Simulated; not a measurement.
Input and command of a calculation (plane waves; scalar-relativistic PAW potentials unless the input names others):

```yaml
crystal:
  lattice:
    - [3.6232089233, 0.0, 0.0]
    - [-1.8116044617, 3.1377909708, 0.0]
    - [0.0, 0.0, 35.4659159566]
  atoms:
    - { symbol: Cu, position: [0.6666666667, 0.3333333333, 0.052090106] }
    - { symbol: S, position: [0.3333333333, 0.6666666667, 0.029804593] }
    - { symbol: Cu, position: [0.0, 0.0, 0.135410181] }
    - { symbol: S, position: [0.6666666667, 0.3333333333, 0.1141738151] }
    - { symbol: Cu, position: [0.6666666667, 0.3333333333, 0.3027649026] }
    - { symbol: S, position: [0.0, 0.0, 0.1984398596] }
    - { symbol: Cu, position: [0.3333333333, 0.6666666667, 0.2189807332] }
    - { symbol: S, position: [0.3333333333, 0.6666666667, 0.2815937544] }
    - { symbol: Cu, position: [0.0, 0.0, 0.3868435289] }
    - { symbol: S, position: [0.6666666667, 0.3333333333, 0.3651851537] }
    - { symbol: S, position: [0.0, 0.0, 0.4504432376] }
    - { symbol: Cu, position: [0.3333333333, 0.6666666667, 0.4635605691] }
    - { symbol: Cu, position: [0.6666666667, 0.3333333333, 0.947909894] }
    - { symbol: S, position: [0.3333333333, 0.6666666667, 0.970195407] }
    - { symbol: Cu, position: [0.0, 0.0, 0.864589819] }
    - { symbol: S, position: [0.6666666667, 0.3333333333, 0.8858261849] }
    - { symbol: Cu, position: [0.6666666667, 0.3333333333, 0.6972350974] }
    - { symbol: S, position: [0.0, 0.0, 0.8015601404] }
    - { symbol: Cu, position: [0.3333333333, 0.6666666667, 0.7810192668] }
    - { symbol: S, position: [0.3333333333, 0.6666666667, 0.7184062456] }
    - { symbol: Cu, position: [0.0, 0.0, 0.6131564711] }
    - { symbol: S, position: [0.6666666667, 0.3333333333, 0.6348148463] }
    - { symbol: S, position: [0.0, 0.0, 0.5495567624] }
    - { symbol: Cu, position: [0.3333333333, 0.6666666667, 0.5364394309] }
basis:
  ecutwfc: "30 meV"
kpoints:
  mp_grid: { grid: [12, 12, 1] }
hamiltonian:
  xc: pbesol
scf:
  occupations: { method: gaussian, width: 0.1 }
  max_iter: 80
output:
  forces: true
  eigenvalues: true
  stress: true
```

```bash
dft run input.yaml --threads 2 --pin off --max-ram 5120MiB --backend cpu --events-out ev --progress --plain --runs-dir out
```

Question: Will this input run?

Answer: The program refuses it, because of a cutoff in the wrong unit (basis.ecutwfc: 420 → "30 meV"). With the sound run's settings it is accepted.

Abridged log:
```
Error: inconsistent input (basis.ecutwfc, kpoints): the smallest per-k basis holds n_pw = 0 plane waves (k-point 1, counted from 0 among those solved) but the deck needs at least 151 band(s) per channel, and no run solves more bands than the smallest per-k basis has plane waves; raise basis.ecutwfc until the smallest per-k basis, which caps the automatic band count, holds at least 151 plane waves
```